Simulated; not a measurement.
input.yaml:

```yaml
crystal:
  lattice:
    - [4.2515870782, 0.0, 0.0]
    - [-2.1257935391, 3.6819824161, 0.0]
    - [0.0, 0.0, 7.0433707698]
  atoms:
    - { symbol: As, position: [0.6666666667, 0.3333333333, 0.7362892943] }
    - { symbol: As, position: [0.3333333333, 0.6666666667, 0.2637107057] }
    - { symbol: Eu, position: [0.0, 0.0, 0.0], spin: 7.45 }
    - { symbol: Zn, position: [0.6666666667, 0.3333333333, 0.3652250349] }
    - { symbol: Zn, position: [0.3333333333, 0.6666666667, 0.6347749651] }
basis:
  ecutwfc: 420
  ecutrho_ratio: 4
kpoints:
  mp_grid: { grid: [8, 8, 4] }
hamiltonian:
  xc: lda
scf:
  occupations: { method: gaussian, width: 0.05 }
  lower_state_search: "off"
output:
  forces: true
  stress: true
  eigenvalues: true
  populations: true
  hubbard: { sites: [{ species: Eu, l: f }] }
magnetization:
  spin_polarized: true
checkpoint:
  read: start.run
```

Launched as:
```sh
dft run input.yaml --threads 4 --pin off --max-ram 7168MiB --backend cpu --events-out ev --progress --plain --runs-dir out
```

The folder start.run holds the converged state of an earlier run on the same cell; the run starts from that state's density and uses only the symmetry operations that the state has.

The chain of runs began from a structure of the Materials Project database, expanded in volume; all values here are this work's own. Such entries can be computed or ordered models and not known phases.

What the program printed, in part:

```
Warning: checkpoint.read: hamiltonian.xc differs: saved pbe, current lda; the SCF iterates under this deck's functional from the saved state
Eu: projections on atomic orbitals take those of the free atom [Kr 4d10] 4f7 5s2 5p6 5d0 6s2, of charge +0.00 (hamiltonian.pseudopotentials.projection_atoms); the dataset's partial waves leave at most 1.0e-3 of an orbital's norm unspanned inside its sphere
Pseudopotentials: kind: paw
Pseudopotential: As, paw, valence charge 15, recommended cutoff 420 eV (normal), As.paw
Pseudopotential: Eu, paw, valence charge 17, recommended cutoff 420 eV (normal), Eu.paw
Pseudopotential: Zn, paw, valence charge 12, recommended cutoff 420 eV (normal), Zn.paw
Crystal: 5 atoms, lattice volume = 110.259 Å³
Basis set: ecut = 420 eV, 2153 PW (Γ)
Bands: 48, of which v1, the nominal top of the filled ones, is band 36 counted from 1 (35 counted from 0)
Symmetry: 12 space group operations
Space group: P-3m1 (ITA 164), of the structure as read, at distance tolerance 4.8e-5 Å
Magnetic group: BNS 164.85 (UNI 1315), of the structure as read, at distance tolerance 4.8e-5 Å
k-points: 35 of 256
Initial density: read from a saved state, or passed on in memory by an earlier SCF of this step, an earlier step, the calling program or the single point that the run made first
Starting moments: Σ|m| = 7.45 μB on 1 of 5 sites; this step starts from the density that it was given
Initial wavefunctions: pseudopotential atomic-orbital guess
Functional: x = slater, c = lda
iter 1 solved again at ethr=1.74e-5 eV; its pass at ethr=3.10e-3 eV (dr2=1.23e-2 eV) is discarded
```

SCF trace (energy estimate counted from the last row):
```
iteration   ΔE (eV)  density residual (eV)  M (μB)
        1  -3.5e-03                1.25e-2   6.967
        2  -1.5e-03                1.29e-2   6.961
        3  -8.4e-04                4.19e-3   6.966
        4  -3.5e-04                1.76e-3   6.964
        5  -3.6e-05                2.14e-4   6.965
        6  -4.0e-06                3.41e-5   6.965
        7  -1.0e-06                6.03e-6   6.965
        8  -1.0e-06                4.61e-6   6.965
        9     0.000                6.55e-7   6.965
       10     0.000                1.30e-7   6.965
       11     0.000                1.29e-8   6.965
```

```
SCF 1 converged in 11 iterations: F = -24608.817262 eV  dr2 = 1.29e-8
SCF converged after 11 iterations
Magnetization: 6.9650 μB (38.9825 up, 32.0175 down)
Absolute magnetization: 7.0779 μB (∫|ρ↑−ρ↓|, with the PAW one-centre terms)
Per-site moments (μB) at R_I (Å): [(-0.01812, 1.05463), (-0.01812, 1.05463), (6.75784, 1.26976), (0.00353, 1.05463), (0.00353, 1.05463)]
Free energy (F): -24608.817262 eV
E sigma→0 (E₀):  -24608.816399 eV
Entropy (-TS):   -0.001726 eV (-0.345 meV/atom)
Fermi energy:    10.380046 eV
--- Per-component energies (eV) ---
  E_band       = -410.861663
  E_kinetic    = 824.294624
  E_local      = -8835.381179  (includes V_loc(G=0)·N_el)
  E_nonlocal   = 378.786666
  E_hartree    = 4129.503619
  E_xc         = -605.918408
  E_vxc        = -470.371211  (∫ρ·V_xc dr)
  E_paw        = -13207.107056  (= ΣΔE_a)
  E_vpaw       = -567.200118  (= ΣTr[D̂ρ^β])
  E_aug_tail   = -0.000679  (compensation charges beyond the density's cutoff)
  E_ewald      = -7301.392755
  E_core_change = 8.399631  (= ΣΔE_core)
  E_smearing   = -0.001726  (= −TS)
--- Forces (eV/Å), atoms counted from 1 ---
  atom   1  As     0.00000000     0.00000000    -0.14225101
  atom   2  As     0.00000000     0.00000000     0.14225101
  atom   3  Eu     0.00000000     0.00000000     0.00000000
  atom   4  Zn     0.00000000     0.00000000     0.00830179
  atom   5  Zn     0.00000000     0.00000000    -0.00830179
--- Stress (GPa, compression-positive) ---
       -5.714353       0.000000       0.000000
        0.000000      -5.714353       0.000000
        0.000000       0.000000      -5.751900
  P = ⅓ Tr σ = -5.7269 GPa (-57.269 kbar)
--- Band table (eV; the first three rows and the last of 70) ---
  k-point 0 ↑: bands = ["-30.9110", "-25.2685", "-25.2685", "-25.2684", "-25.2684", "-25.2503", "-25.2503", "-25.2499", "-25.2499", "-25.2481", "-25.2480", "-9.8138", "-9.6488", "-9.6488", "-2.0192", "-0.8427", "2.4589", "2.4589", "2.5012", "2.5012", "2.6915", "2.6915", "2.7457", "2.7684", "2.8730", "2.8730", "4.6919", "8.2785", "8.2785", "9.3101", "9.3861", "9.3861", "9.8095", "10.1096", "10.1096", "10.1838", "10.2077", "10.4042", "10.6434", "10.6434", "10.8188", "11.5374", "12.0849", "12.0849", "12.9405", "12.9405", "14.2960", "14.2960"]
  k-point 1 ↑: bands = ["-30.9110", "-25.2685", "-25.2685", "-25.2683", "-25.2683", "-25.2502", "-25.2502", "-25.2499", "-25.2499", "-25.2481", "-25.2480", "-9.8147", "-9.6488", "-9.6488", "-1.8881", "-1.0255", "2.4544", "2.4544", "2.5051", "2.5051", "2.6239", "2.6947", "2.6947", "2.7804", "2.8697", "2.8697", "5.1803", "8.4163", "8.4163", "8.4435", "9.2079", "9.2079", "9.7233", "10.1083", "10.1118", "10.1118", "10.1837", "10.3349", "10.4566", "10.4566", "11.2658", "12.0916", "12.0916", "12.3839", "13.3389", "13.3389", "14.6326", "14.6326"]
  k-point 2 ↑: bands = ["-30.9110", "-25.2686", "-25.2686", "-25.2683", "-25.2683", "-25.2501", "-25.2501", "-25.2500", "-25.2500", "-25.2480", "-25.2480", "-9.8156", "-9.6488", "-9.6488", "-1.6568", "-1.3072", "2.4503", "2.4503", "2.5088", "2.5088", "2.5416", "2.6979", "2.6979", "2.7808", "2.8663", "2.8663", "5.8362", "7.5563", "8.7653", "8.7653", "8.8057", "8.8057", "9.9086", "9.9727", "10.1134", "10.1134", "10.1643", "10.1837", "10.3408", "10.3408", "11.5002", "12.0115", "12.0115", "13.3354", "14.1372", "14.1372", "14.6550", "14.6550"]
  k-point 34 ↓: bands = ["-28.0011", "-25.2722", "-25.2720", "-25.2719", "-25.2711", "-25.2548", "-25.2547", "-25.2546", "-25.2539", "-25.2520", "-25.2520", "-7.6877", "-7.6051", "-7.5794", "-0.8579", "-0.6624", "2.5862", "2.5950", "2.6001", "2.6256", "2.6493", "2.7022", "2.7035", "2.8167", "2.9541", "2.9732", "4.8173", "4.8979", "6.4662", "7.2341", "7.8443", "8.3392", "11.6795", "12.1318", "13.2585", "13.7009", "14.0218", "14.2699", "14.5318", "14.5658", "14.6232", "14.8531", "14.8990", "15.0542", "15.2389", "15.5889", "15.9792", "16.6107"]
--- Löwdin populations: 5 sites ---
  site symbol       q [e]    m [muB]
     0     As     15.9660    -0.0380
     1     As     15.9660    -0.0380
     2     Eu     17.0520     7.0082
     3     Zn     10.7913     0.0072
     4     Zn     10.7913     0.0072
--- Occupation matrices: 1 shell (Löwdin-built; ε = 2.00e-2, provisional) ---
  Eu2 f_4F up     Tr n = 6.8418  λ = 0.955 0.955 0.971 0.989 0.990 0.990 0.992
  Eu2 f_4F dn     Tr n = 0.0369  λ = 0.001 0.003 0.004 0.004 0.008 0.008 0.008
```

In short (LDA): pressure -5.7 GPa, gap on the mesh zero (metallic), site spin moments Eu 6.76 μB, largest force component 0.142 eV/Å.

Cost: 7.1 s on 4 threads of Arm Neoverse V2 (shared host), peak memory 0.63 GiB.

Without a U the 4f levels of Eu lie too near the Fermi level, so their share of the states there, and what hangs on it, is overstated. No spin–orbit coupling, a notable omission for heavy elements. Site moments are of spin, integrated over atomic spheres.
